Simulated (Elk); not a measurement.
# BiTe (Fm-3m) in Elk: notebook, part 2 of 2

Elk 11.2.3 (patched build). Earlier steps stand in the parts before.

## Step 3: Band structure, PBEsol, 30.47 Å³/atom (volume scaled by 0.9)

elk.in reads:

```
tasks
  0
  21

xctype
  22

rgkmax
  8.0

gmaxvr
  14.0

lmaxapw
  9

lmaxo
  8

nrmtscf
  1.5

nempty
  8

epspot
  1e-06

epsengy
  1e-05

maxscl
  120

stype
  3

swidth
  0.001837466

tforce
  .true.

plot1d
  10 80
  0.0 0.0 0.0
  0.5 0.0 0.5
  0.5 0.25 0.75
  0.375 0.375 0.75
  0.0 0.0 0.0
  0.5 0.5 0.5
  0.625 0.25 0.625
  0.5 0.25 0.75
  0.5 0.5 0.5
  0.375 0.375 0.75

sppath
  './'

avec
  0.00000000000 5.90229151000 5.90229151000
  5.90229151000 0.00000000000 5.90229151000
  5.90229151000 5.90229151000 0.00000000000

atoms
  2
  'Bi.in'
  1
  0.0000000000 0.0000000000 0.0000000000   0.000 0.000 0.000
  'Te.in'
  1
  0.5000000000 0.5000000000 0.5000000000   0.000 0.000 0.000

ngridk
  7 7 7
```

Bi.in reads:

```
 'Bi'                                       : spsymb
 'bismuth'                                  : spname
  -83.0000                                  : spzn
   380947.9285                              : spmass
  0.219529E-06    2.8000    49.7254    700    : rminsp, rmt, rmaxsp, nrmt
  24                                        : nstsp
   1   0   1   2.00000  T                   : nsp, lsp, ksp, occsp, spcore
   2   0   1   2.00000  T
   2   1   1   2.00000  T
   2   1   2   4.00000  T
   3   0   1   2.00000  T
   3   1   1   2.00000  T
   3   1   2   4.00000  T
   3   2   2   4.00000  T
   3   2   3   6.00000  T
   4   0   1   2.00000  T
   4   1   1   2.00000  T
   4   1   2   4.00000  T
   4   2   2   4.00000  T
   4   2   3   6.00000  T
   4   3   3   6.00000  T
   4   3   4   8.00000  T
   5   0   1   2.00000  T
   5   1   1   2.00000  T
   5   1   2   4.00000  T
   5   2   2   4.00000  F
   5   2   3   6.00000  F
   6   0   1   2.00000  F
   6   1   1   1.00000  F
   6   1   2   2.00000  F
   1                                        : apword
    0.1500   0  F                           : apwe0, apwdm, apwve
   0                                        : nlx
   5                                        : nlorb
   0   2                                    : lorbl, lorbord
    0.1500   0  F                           : lorbe0, lorbdm, lorbve
    0.1500   1  F
   1   2                                    : lorbl, lorbord
    0.1500   0  F                           : lorbe0, lorbdm, lorbve
    0.1500   1  F
   2   2                                    : lorbl, lorbord
    0.1500   0  F                           : lorbe0, lorbdm, lorbve
    0.1500   1  F
   2   2                                    : lorbl, lorbord
    0.1500   0  F                           : lorbe0, lorbdm, lorbve
   -0.9498   0  T
   0   2                                    : lorbl, lorbord
    0.1500   0  F                           : lorbe0, lorbdm, lorbve
   -0.5393   0  T
```

Te.in reads:

```
 'Te'                                       : spsymb
 'tellurium'                                : spname
  -52.0000                                  : spzn
   232600.5708                              : spmass
  0.277350E-06    2.6000    40.9670    600    : rminsp, rmt, rmaxsp, nrmt
  17                                        : nstsp
   1   0   1   2.00000  T                   : nsp, lsp, ksp, occsp, spcore
   2   0   1   2.00000  T
   2   1   1   2.00000  T
   2   1   2   4.00000  T
   3   0   1   2.00000  T
   3   1   1   2.00000  T
   3   1   2   4.00000  T
   3   2   2   4.00000  T
   3   2   3   6.00000  T
   4   0   1   2.00000  T
   4   1   1   2.00000  T
   4   1   2   4.00000  T
   4   2   2   4.00000  F
   4   2   3   6.00000  F
   5   0   1   2.00000  F
   5   1   1   2.00000  F
   5   1   2   2.00000  F
   1                                        : apword
    0.1500   0  F                           : apwe0, apwdm, apwve
   0                                        : nlx
   5                                        : nlorb
   0   2                                    : lorbl, lorbord
    0.1500   0  F                           : lorbe0, lorbdm, lorbve
    0.1500   1  F
   1   2                                    : lorbl, lorbord
    0.1500   0  F                           : lorbe0, lorbdm, lorbve
    0.1500   1  F
   2   2                                    : lorbl, lorbord
    0.1500   0  F                           : lorbe0, lorbdm, lorbve
    0.1500   1  F
   2   2                                    : lorbl, lorbord
    0.1500   0  F                           : lorbe0, lorbdm, lorbve
   -1.5022   0  T
   0   2                                    : lorbl, lorbord
    0.1500   0  F                           : lorbe0, lorbdm, lorbve
   -0.5594   0  T
```

Potentials or basis: APW+lo.

The run is started by

```sh
$ OMP_NUM_THREADS=2 elk
```

It took 11 s on 2 threads of AMD EPYC 7R13 (Zen 3), shared host; peak memory 0.12 GiB.

The run converged. Its results:

```yaml
Free_energy: -771983.2905 eV
Band_gap_along_the_path: none (metal or under the smearing width)
Density_of_states_at_the_Fermi_level: 2.77 states/eV per cell
```

Caveat: spin-orbit coupling is left out, which moves the levels of the heavy elements; some core charge leaks from the spheres.

## Step 4: Band structure, PBEsol, 32.16 Å³/atom (volume scaled by 0.95)

elk.in: that of step 3 with these lines changed.

```diff
@@ -60,5 +60,5 @@
 avec
-  0.00000000000 5.90229151000 5.90229151000
-  5.90229151000 0.00000000000 5.90229151000
-  5.90229151000 5.90229151000 0.00000000000
+  0.00000000000 6.00962934812 6.00962934812
+  6.00962934812 0.00000000000 6.00962934812
+  6.00962934812 6.00962934812 0.00000000000
```

Bi.in is that of step 3.

Te.in is that of step 3.

The run is started by

```sh
$ OMP_NUM_THREADS=2 elk
```

It took 11 s on 2 threads of AMD EPYC 7R13 (Zen 3), shared host; peak memory 0.12 GiB.

It converged, with:

* Free energy: -771983.3505 eV
* Band gap along the path: none (metal or under the smearing width)
* Density of states at the Fermi level: 2.99 states/eV per cell

Caveat: spin-orbit coupling is left out, which moves the levels of the heavy elements; some core charge leaks from the spheres.

## Step 5: Band structure, PBEsol, 33.86 Å³/atom

elk.in: that of step 4 with these lines changed.

```diff
@@ -60,5 +60,5 @@
 avec
-  0.00000000000 6.00962934812 6.00962934812
-  6.00962934812 0.00000000000 6.00962934812
-  6.00962934812 6.00962934812 0.00000000000
+  0.00000000000 6.11326401316 6.11326401316
+  6.11326401316 0.00000000000 6.11326401316
+  6.11326401316 6.11326401316 0.00000000000
```

Bi.in is that of step 4.

Te.in is that of step 4.

The run is started by

```sh
$ OMP_NUM_THREADS=2 elk
```

It took 11 s on 2 threads of AMD EPYC 7R13 (Zen 3), shared host; peak memory 0.12 GiB.

The run converged. Its results:

```
Free energy                          : -771983.3455 eV
Band gap along the path              : none (metal or under the smearing width)
Density of states at the Fermi level : 2.89 states/eV per cell
```

Caveat: spin-orbit coupling is left out, which moves the levels of the heavy elements; some core charge leaks from the spheres.

## Step 6: Band structure, PBEsol, 35.55 Å³/atom (volume scaled by 1.05)

elk.in: that of step 5 with these lines changed.

```diff
@@ -60,5 +60,5 @@
 avec
-  0.00000000000 6.11326401316 6.11326401316
-  6.11326401316 0.00000000000 6.11326401316
-  6.11326401316 6.11326401316 0.00000000000
+  0.00000000000 6.21349927124 6.21349927124
+  6.21349927124 0.00000000000 6.21349927124
+  6.21349927124 6.21349927124 0.00000000000
```

Bi.in is that of step 5.

Te.in is that of step 5.

Potentials or basis: APW+lo.

The run is started by

```sh
$ OMP_NUM_THREADS=2 elk
```

Wall time 12 s (2 threads of AMD EPYC 7R13 (Zen 3), shared host); peak memory 0.12 GiB.

It converged, with:

```yaml
Free_energy: -771983.2884 eV
Band_gap_along_the_path: none (metal or under the smearing width)
Density_of_states_at_the_Fermi_level: 2.64 states/eV per cell
```

Caveat: spin-orbit coupling is left out, which moves the levels of the heavy elements; some core charge leaks from the spheres.

## Step 7: Band structure, PBEsol, 37.24 Å³/atom (volume scaled by 1.1)

elk.in: that of step 6 with these lines changed.

```diff
@@ -60,5 +60,5 @@
 avec
-  0.00000000000 6.21349927124 6.21349927124
-  6.21349927124 0.00000000000 6.21349927124
-  6.21349927124 6.21349927124 0.00000000000
+  0.00000000000 6.31060088132 6.31060088132
+  6.31060088132 0.00000000000 6.31060088132
+  6.31060088132 6.31060088132 0.00000000000
```

Bi.in is that of step 6.

Te.in is that of step 6.

The run is started by

```sh
$ OMP_NUM_THREADS=2 elk
```

Run time: 12 s. Hardware: 2 threads of AMD EPYC 7R13 (Zen 3), shared host; peak memory 0.12 GiB.

It converged, with:

```
Free energy                          : -771983.1956 eV
Band gap along the path              : none (metal or under the smearing width)
Density of states at the Fermi level : 2.39 states/eV per cell
```

Caveat: spin-orbit coupling is left out, which moves the levels of the heavy elements; some core charge leaks from the spheres.
